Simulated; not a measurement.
# B2Ru (Pmmn): reference runs

Reference runs on B2Ru: the cell as given and a disturbed copy.

Everything below comes from runs of the program. Logs are shortened: lines on timing, memory, paths and dates and some standing lists are left out, and cuts for length are marked.

### 1 The structure

The structure is orthorhombic, space group Pmmn (No. 59). Conventional cell: a = 2.865 Å, b = 4.645 Å, c = 4.045 Å, α = 90.00°, β = 90.00°, γ = 90.00°. Around Ru (site symmetry mm2) lie 8 B at 2.16 to 2.25 Å. B (site symmetry m) is surrounded by 3 B at 1.77 to 1.90 Å.

### 2 Single point, PBEsol

input.yaml reads:

```yaml
crystal:
  lattice:
    - [2.865, 0.0, 0.0]
    - [0.0, 4.645, 0.0]
    - [0.0, 0.0, 4.045]
  atoms:
    - { symbol: Ru, position: [0.5, 0.5, 0.1508] }
    - { symbol: Ru, position: [0.0, 0.0, 0.8492] }
    - { symbol: B, position: [0.5, 0.691, 0.639] }
    - { symbol: B, position: [0.5, 0.309, 0.639] }
    - { symbol: B, position: [0.0, 0.191, 0.361] }
    - { symbol: B, position: [0.0, 0.809, 0.361] }
hamiltonian:
  xc: pbesol
  pseudopotentials: { kind: paw }
kpoints:
  mp_grid: { grid: [9, 6, 7] }
scf:
  occupations: { method: fermi_dirac, width: 0.05 }
output:
  forces: true
  stress: true
  eigenvalues: true
```

Potentials or basis: built-in PAW.

Started as:

```bash
> dft run input.yaml --threads 2 --pin off --max-ram 5632MiB --backend cpu --events-out ev --progress --plain --runs-dir out
```

Log:

```text
Warning: RAYON_NUM_THREADS=2 ignored (pool sized by the plan → 2); use --threads N
Engine: dft, aarch64-unknown-linux-gnu
Pseudopotentials: kind: paw
Pseudopotential: Ru, paw, valence charge 16, recommended cutoff 420 eV (normal), Ru.paw
Pseudopotential: B, paw, valence charge 3, recommended cutoff 420 eV (normal), B.paw
Functional definition: PBEsol
  exchange = pbesol_x
  correlation = pbesol_c
Crystal: 6 atoms, lattice volume = 53.831 Å³
Basis set: ecut = 420 eV, 1051 PW (Γ), exchange–correlation on 40×64×60 points (8 copies of the dense FFT grid, shifted against one another)
Bands: 28, of which v1, the nominal top of the filled ones, is band 22 counted from 1 (21 counted from 0)
Symmetry: 8 space group operations
Space group: Pmmn (ITA 59), of the structure as read, at distance tolerance 3.8e-5 Å
k-points: 80 of 378
Non-local potential: Ru, projectors of the file, l = 0: 3, l = 1: 2, l = 2: 2, l = 3: 1
Non-local potential: B, projectors of the file, l = 0: 2, l = 1: 2, l = 2: 1
PAW form: soft (Blöchl's): semilocal exchange-correlation on the pseudo side does not see the compensation charge
PAW frozen core: Ru, regenerated for the run's functional, and the local potential with it (the file was generated under x = pbe(κ = 0.804, μ = 0.2195149727645171), c = pbe(β = 0.06672455060314922))
PAW frozen core: B, regenerated for the run's functional, and the local potential with it (the file was generated under x = pbe(κ = 0.804, μ = 0.2195149727645171), c = pbe(β = 0.06672455060314922))
PAW one-centre angular grid: Ru, 590 points (default); XC on 64 Gauss nodes
PAW one-centre angular grid: B, 110 points (default); XC on 64 Gauss nodes
Initial density: superposition of atomic densities (neutral atoms: chi_scale 0, normalization atom), corrected by the library's trained network
Initial wavefunctions: pseudopotential atomic-orbital guess
Functional: x = pbesol(κ = 0.804, μ = 0.12345679012345678), c = pbesol(β = 0.046)
SCF iter   1: F=—  HF=-12245.575070 eV  |F-HF|=—  |Δ(HF+E_count)|=         —  Δρ=7.11e-3  dr2=1.76e-2  ethr=1.77e-3  ⟨swp⟩=6.2  Hψ=9469  notcnv=0  defer=1
preconditioner: auto → Kerker (q_TF=auto, 2.638 Å⁻¹)  [metal: Δε(μ)=0.013 eV  Ē_g=8.334 eV  σ=0.050 eV  W_gap=0.07  n_scr=14 (ndim 8)  ℏωp=26.8 eV  f_vac=0.000  D(μ)=1.45/eV (n_scr^D=10)]
SCF iter   2: F=—  HF=-12245.572135 eV  |F-HF|=—  |Δ(HF+E_count)|=   2.94e-3  Δρ=3.89e-3  dr2=6.61e-3  ethr=4.00e-5  ⟨swp⟩=1.7  Hψ=3278  notcnv=0  defer=1
SCF iter   3: F=—  HF=-12245.570352 eV  |F-HF|=—  |Δ(HF+E_count)|=   1.78e-3  Δρ=5.12e-4  dr2=1.86e-4  ethr=1.50e-5  ⟨swp⟩=2.4  Hψ=3543  notcnv=0  defer=1
SCF iter   4: F=—  HF=-12245.570308 eV  |F-HF|=—  |Δ(HF+E_count)|=   4.38e-5  Δρ=1.15e-4  dr2=4.76e-6  ethr=4.22e-7  ⟨swp⟩=2.0  Hψ=3507  notcnv=0  defer=1
SCF iter   5: F=—  HF=-12245.570386 eV  |F-HF|=—  |Δ(HF+E_count)|=   7.76e-5  Δρ=3.41e-5  dr2=6.29e-7  ethr=1.08e-8  ⟨swp⟩=2.2  Hψ=3527  notcnv=0  defer=1
SCF iter   6: F=-12245.570386 eV  HF=-12245.570386 eV  |F-HF|=2.13e-8  |Δ(HF+E_count)|=   7.48e-8  Δρ=1.04e-5  dr2=6.22e-8  ethr=2.27e-10  ⟨swp⟩=6.1  Hψ=9363  notcnv=0
SCF 1 converged in 6 iterations: F = -12245.570386 eV  dr2 = 6.22e-8
SCF converged after 6 iterations
Free energy (F): -12245.570386 eV
Harris-Foulkes:  -12245.570386 eV  (|F-HF|=2.13e-8)
Internal energy: -12245.558485 eV  (E = F + TS)
E sigma→0 (E₀):  -12245.564435 eV
Entropy (-TS):   -0.011901 eV (-1.983 meV/atom)
Fermi energy:    17.573112 eV
--- Per-component energies (eV) ---
  E_band       = -194.402942
  E_kinetic    = 1223.456165
  E_local      = -3404.952856  (includes V_loc(G=0)·N_el)
  E_nonlocal   = 734.102751
  E_hartree    = 1170.024212
  E_xc         = -508.827099
  E_vxc        = -632.408212  (∫ρ·V_xc dr)
  E_paw        = -7100.243815  (= ΣΔE_a)
  E_vpaw       = -454.647207  (= ΣTr[D̂ρ^β])
  E_aug_tail   = -0.000446  (compensation charges beyond the density's cutoff)
  E_ewald      = -4359.682833
  E_core_change = 0.565436  (= ΣΔE_core)
  E_smearing   = -0.011901  (= −TS)
  E_closure    = -0.000000  (closes the sum)
  Σ components = -12245.570386   (vs F -12245.570386, Δ=0.00e0)
--- Forces (eV/Å), atoms counted from 1 ---
  atom   1  Ru     0.00000000     0.00000000     0.32200714
  atom   2  Ru     0.00000000     0.00000000    -0.32200714
  atom   3  B      0.00000000     0.47279013    -0.11570174
  atom   4  B      0.00000000    -0.47279013    -0.11570174
  atom   5  B      0.00000000     0.47279013     0.11570174
  atom   6  B      0.00000000    -0.47279013     0.11570174
  max |Σ_I F_I| component: 1.11e-16 eV/Å
--- Stress (GPa, compression-positive) ---
       -6.486687       0.000000       0.000000
        0.000000      -2.932003       0.000000
        0.000000       0.000000      -4.748142
  P = ⅓ Tr σ = -4.7223 GPa (-47.223 kbar)
--- Band table (eV; the first three rows and the last of 80) ---
  k-point 0: bands = ["-55.9144", "-55.8830", "-26.2166", "-26.1776", "-26.0006", "-25.7639", "-25.7092", "-25.6436", "3.6002", "7.5972", "8.7260", "10.8752", "11.2278", "12.3755", "13.1117", "13.5622", "13.6999", "14.4487", "14.5269", "15.3498", "15.8107", "16.4596", "17.5626", "19.3273", "21.4108", "21.8996", "21.9537", "22.5913"]
  k-point 1: bands = ["-55.9142", "-55.8830", "-26.2164", "-26.1807", "-25.9994", "-25.7653", "-25.7086", "-25.6440", "3.7698", "7.7685", "8.5710", "10.5449", "11.3096", "12.7810", "13.1204", "13.2130", "13.8037", "14.1371", "14.3550", "15.4638", "15.8527", "16.2979", "18.0158", "18.9818", "21.4832", "21.5810", "21.9155", "22.2596"]
  k-point 2: bands = ["-55.9140", "-55.8832", "-26.2153", "-26.1883", "-25.9967", "-25.7684", "-25.7073", "-25.6449", "4.2231", "8.0759", "8.2864", "9.9469", "11.3940", "12.8174", "13.1309", "13.6575", "13.7772", "13.7976", "14.0989", "15.4883", "15.7959", "15.8744", "17.9351", "19.1102", "20.0331", "21.8409", "22.1645", "22.9321"]
  k-point 79: bands = ["-55.8725", "-55.8725", "-26.1732", "-26.1732", "-26.0142", "-26.0142", "-25.8114", "-25.8114", "7.9220", "7.9220", "8.9876", "8.9876", "11.0361", "11.0361", "13.2467", "13.2467", "13.8033", "13.8033", "14.8668", "14.8668", "15.0296", "15.0296", "18.2804", "18.2804", "19.0583", "19.0583", "23.3208", "23.3208"]
```

Run time: 3.5 s. Hardware: 2 threads of Arm Neoverse V2, shared host; peak memory 0.36 GiB.

Results:

- Free energy: -12245.5704 eV
- Pressure: -4.7 GPa
- Largest force: 0.487 eV/Å
- Band gap on the k mesh: none (metal or under the smearing width)

Forces on the atoms (eV/Å):
```
Ru   0.000  0.000  0.322
Ru   0.000  0.000 -0.322
B    0.000  0.473 -0.116
B    0.000 -0.473 -0.116
B    0.000  0.473  0.116
B    0.000 -0.473  0.116
```

Stress tensor (GPa, compression positive):
```
-6.49  0.00  0.00
 0.00 -2.93  0.00
 0.00  0.00 -4.75
```

Caveat: the PAW data sets come from PBE, with cores solved anew for the run's functional, which leaves a small shift of forces and pressure.

### 3 Single point, PBEsol (atoms moved at random, drawn with an rms of 0.05 Å)

input.yaml reads:

```yaml
crystal:
  lattice:
    - [2.865, 0.0, 0.0]
    - [0.0, 4.645, 0.0]
    - [0.0, 0.0, 4.045]
  atoms:
    - { symbol: Ru, position: [0.492755, 0.491338, 0.150722] }
    - { symbol: Ru, position: [0.015661, -0.009828, 0.849632] }
    - { symbol: B, position: [0.490295, 0.691987, 0.641796] }
    - { symbol: B, position: [0.495565, 0.312842, 0.640262] }
    - { symbol: B, position: [0.006081, 0.193174, 0.350591] }
    - { symbol: B, position: [-0.004739, 0.818713, 0.371125] }
hamiltonian:
  xc: pbesol
  pseudopotentials: { kind: paw }
kpoints:
  mp_grid: { grid: [9, 6, 7] }
scf:
  occupations: { method: fermi_dirac, width: 0.05 }
output:
  forces: true
  stress: true
  eigenvalues: true
```

Potentials or basis: built-in PAW.

Started as:

```bash
> dft run input.yaml --threads 2 --pin off --max-ram 5632MiB --backend cpu --events-out ev --progress --plain --runs-dir out
```

Log:

```text
Warning: RAYON_NUM_THREADS=2 ignored (pool sized by the plan → 2); use --threads N
Engine: dft, aarch64-unknown-linux-gnu
Pseudopotentials: kind: paw
Pseudopotential: Ru, paw, valence charge 16, recommended cutoff 420 eV (normal), Ru.paw
Pseudopotential: B, paw, valence charge 3, recommended cutoff 420 eV (normal), B.paw
Functional definition: PBEsol
  exchange = pbesol_x
  correlation = pbesol_c
Crystal: 6 atoms, lattice volume = 53.831 Å³
Basis set: ecut = 420 eV, 1051 PW (Γ), exchange–correlation on 40×64×60 points (8 copies of the dense FFT grid, shifted against one another)
Bands: 28, of which v1, the nominal top of the filled ones, is band 22 counted from 1 (21 counted from 0)
Symmetry: 1 space group operations
Space group: P1 (ITA 1), of the structure as read, at distance tolerance 3.8e-5 Å
k-points: 190 of 378 (time reversal used)
Non-local potential: Ru, projectors of the file, l = 0: 3, l = 1: 2, l = 2: 2, l = 3: 1
Non-local potential: B, projectors of the file, l = 0: 2, l = 1: 2, l = 2: 1
PAW form: soft (Blöchl's): semilocal exchange-correlation on the pseudo side does not see the compensation charge
PAW frozen core: Ru, regenerated for the run's functional, and the local potential with it (the file was generated under x = pbe(κ = 0.804, μ = 0.2195149727645171), c = pbe(β = 0.06672455060314922))
PAW frozen core: B, regenerated for the run's functional, and the local potential with it (the file was generated under x = pbe(κ = 0.804, μ = 0.2195149727645171), c = pbe(β = 0.06672455060314922))
PAW one-centre angular grid: Ru, 590 points (default); XC on 64 Gauss nodes
PAW one-centre angular grid: B, 110 points (default); XC on 64 Gauss nodes
Initial density: superposition of atomic densities (neutral atoms: chi_scale 0, normalization atom), corrected by the library's trained network
Initial wavefunctions: pseudopotential atomic-orbital guess
Functional: x = pbesol(κ = 0.804, μ = 0.12345679012345678), c = pbesol(β = 0.046)
SCF iter   1: F=—  HF=-12245.413716 eV  |F-HF|=—  |Δ(HF+E_count)|=         —  Δρ=7.46e-3  dr2=1.94e-2  ethr=1.77e-3  ⟨swp⟩=6.4  Hψ=22827  notcnv=0  defer=1
preconditioner: auto → Kerker (q_TF=auto, 2.638 Å⁻¹)  [metal: Δε(μ)=0.009 eV  Ē_g=8.323 eV  σ=0.050 eV  W_gap=0.05  n_scr=14 (ndim 8)  ℏωp=26.8 eV  f_vac=0.000  D(μ)=1.38/eV (n_scr^D=8)]
SCF iter   2: F=—  HF=-12245.410304 eV  |F-HF|=—  |Δ(HF+E_count)|=   3.41e-3  Δρ=4.09e-3  dr2=7.25e-3  ethr=4.41e-5  ⟨swp⟩=1.4  Hψ=7356  notcnv=0  defer=1
SCF iter   3: F=—  HF=-12245.408284 eV  |F-HF|=—  |Δ(HF+E_count)|=   2.02e-3  Δρ=5.38e-4  dr2=2.06e-4  ethr=1.65e-5  ⟨swp⟩=2.4  Hψ=8615  notcnv=0  defer=1
SCF iter   4: F=—  HF=-12245.408235 eV  |F-HF|=—  |Δ(HF+E_count)|=   4.82e-5  Δρ=1.17e-4  dr2=4.70e-6  ethr=4.67e-7  ⟨swp⟩=2.1  Hψ=8482  notcnv=0  defer=1
SCF iter   5: F=—  HF=-12245.408241 eV  |F-HF|=—  |Δ(HF+E_count)|=   5.47e-6  Δρ=3.48e-5  dr2=6.79e-7  ethr=1.07e-8  ⟨swp⟩=2.2  Hψ=8353  notcnv=0  defer=1
SCF iter   6: F=-12245.408241 eV  HF=-12245.408241 eV  |F-HF|=2.40e-8  |Δ(HF+E_count)|=   8.82e-8  Δρ=1.03e-5  dr2=6.40e-8  ethr=2.27e-10  ⟨swp⟩=5.9  Hψ=22402  notcnv=0
SCF 1 converged in 6 iterations: F = -12245.408241 eV  dr2 = 6.40e-8
SCF converged after 6 iterations
Free energy (F): -12245.408241 eV
Harris-Foulkes:  -12245.408241 eV  (|F-HF|=2.40e-8)
Internal energy: -12245.396955 eV  (E = F + TS)
E sigma→0 (E₀):  -12245.402598 eV
Entropy (-TS):   -0.011285 eV (-1.881 meV/atom)
Fermi energy:    17.549041 eV
--- Per-component energies (eV) ---
  E_band       = -194.506941
  E_kinetic    = 1223.952780
  E_local      = -3408.225148  (includes V_loc(G=0)·N_el)
  E_nonlocal   = 734.384027
  E_hartree    = 1171.334543
  E_xc         = -508.922518
  E_vxc        = -632.527767  (∫ρ·V_xc dr)
  E_paw        = -7100.328680  (= ΣΔE_a)
  E_vpaw       = -454.757118  (= ΣTr[D̂ρ^β])
  E_aug_tail   = -0.000416  (compensation charges beyond the density's cutoff)
  E_ewald      = -4358.156980
  E_core_change = 0.565436  (= ΣΔE_core)
  E_smearing   = -0.011285  (= −TS)
  E_closure    = -0.000000  (closes the sum)
  Σ components = -12245.408241   (vs F -12245.408241, Δ=0.00e0)
--- Forces (eV/Å), atoms counted from 1 ---
  atom   1  Ru     0.08430211     0.93368844     0.44031324
  atom   2  Ru    -0.54781091     1.18963662    -0.10255052
  atom   3  B      0.46327700     0.11793681    -0.42003770
  atom   4  B      0.25105028    -0.95323499    -0.09594784
  atom   5  B     -0.26481599     0.24829251     0.94561468
  atom   6  B      0.01399194    -1.53631538    -0.76740253
  max |Σ_I F_I| component: 1.07e-5 eV/Å
--- Stress (GPa, compression-positive) ---
       -6.443191      -0.043012      -1.442792
       -0.043012      -0.795203       1.439698
       -1.442791       1.439698      -3.153483
  P = ⅓ Tr σ = -3.4640 GPa (-34.640 kbar)
--- Band table (eV; the first three rows and the last of 190) ---
  k-point 0: bands = ["-55.9210", "-55.8753", "-26.2365", "-26.1786", "-25.9955", "-25.7597", "-25.7122", "-25.6371", "3.6026", "7.5197", "8.7701", "10.9109", "11.2023", "12.3940", "13.0774", "13.5239", "13.7252", "14.4537", "14.5502", "15.3025", "15.8204", "16.4809", "17.5820", "19.2831", "21.2127", "21.8511", "22.1404", "22.6432"]
  k-point 1: bands = ["-55.9209", "-55.8754", "-26.2370", "-26.1809", "-25.9945", "-25.7610", "-25.7118", "-25.6374", "3.7737", "7.6910", "8.6117", "10.5748", "11.2959", "12.7762", "13.0419", "13.2439", "13.8010", "14.1774", "14.3547", "15.4093", "15.8451", "16.3348", "18.0357", "18.8949", "21.3930", "21.5667", "21.9628", "22.4179"]
  k-point 2: bands = ["-55.9207", "-55.8755", "-26.2379", "-26.1860", "-25.9921", "-25.7640", "-25.7106", "-25.6382", "4.2321", "7.9955", "8.3351", "9.9627", "11.3842", "12.7161", "13.1292", "13.6038", "13.7373", "13.8686", "14.1765", "15.4213", "15.7243", "15.9944", "17.8378", "19.1278", "20.0632", "21.7775", "22.3698", "22.9367"]
  k-point 189: bands = ["-55.8888", "-55.8555", "-26.2059", "-26.1627", "-25.9990", "-25.9668", "-25.8522", "-25.8091", "6.5458", "7.6681", "9.3814", "10.0943", "10.9232", "11.5006", "12.1127", "12.4484", "13.0515", "13.2646", "14.6258", "14.7574", "17.5577", "17.6608", "18.3978", "18.7639", "19.6286", "20.3002", "22.3901", "23.2401"]
```

Wall time 12 s (2 threads of Arm Neoverse V2, shared host); peak memory 0.51 GiB.

What came out:

| Quantity | Value |
| --- | --- |
| Free energy | -12245.4082 eV |
| Pressure | -3.5 GPa |
| Largest force | 1.717 eV/Å |
| Band gap on the k mesh | none (metal or under the smearing width) |

Forces in eV/Å, atoms in the order of the input:
```
Ru   0.084  0.934  0.440
Ru  -0.548  1.190 -0.103
B    0.463  0.118 -0.420
B    0.251 -0.953 -0.096
B   -0.265  0.248  0.946
B    0.014 -1.536 -0.767
```

Stress tensor (GPa, compression positive):
```
-6.44 -0.04 -1.44
-0.04 -0.80  1.44
-1.44  1.44 -3.15
```

Caveat: the PAW data sets come from PBE, with cores solved anew for the run's functional, which leaves a small shift of forces and pressure.
